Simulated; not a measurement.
Runs of the program on Cu3Sn. It takes space group Fm-3m (No. 225, cubic). Conventional cell: a = 6.166 Å, b = 6.166 Å, c = 6.166 Å, α = 90.00°, β = 90.00°, γ = 90.00°. Sn (site symmetry m-3m) is surrounded by 8 Cu at 2.67 Å. Around Cu (site symmetry -43m) lie 4 Sn at 2.67 Å and 4 Cu at 2.67 Å. Cu (site symmetry m-3m) is surrounded by 8 Cu at 2.67 Å. The cell comes from a database or a generator and needn't be the stable form of this composition.

```csv
level,spin,k mesh,cutoff (eV),mesh quality,gap on the mesh (eV),pressure (GPa)
PBEsol,off,4 × 4 × 4,420,coarse,none,-7.2
PBEsol,off,8 × 8 × 8,420,not flagged,none,-6.1
PBEsol,"SOC, no magnetisation",8 × 8 × 8,420,not flagged,none,-6.1
r2SCAN,off,4 × 4 × 4,500,coarse,none,(a)
LDA,off,4 × 4 × 4,420,coarse,none,-11.4
```

Alike in all rows: task band structure; potentials or basis built-in PAW; cell as given; smearing fermi-dirac 0.05 eV.

Question: Fill in the values left out.

Answer: (a) -5.5.

Caveats: some runs use coarse meshes; the PAW data sets come from PBE, with cores solved anew for the run's functional, which leaves a small shift of forces and pressure; spin-orbit coupling is left out, which moves the levels of the heavy elements (some runs).

A k mesh can miss the band edges, and rows without SOC leave out spin-orbit coupling on Sn.

A gap of «none» marks a metal or a gap under the smearing width.

Wall time of the runs with 4 atoms in the input: PBEsol band structure (2 runs), 3.9 to 7.3 s each; LDA band structure, 6 s; r2SCAN band structure, 8.2 s; PBEsol band structure with spin-orbit coupling, 71 s. They ran on 2 threads of Arm Neoverse V2. This isn't a like-for-like benchmark. The hosts were shared, so the times are rough. The program was a development build.
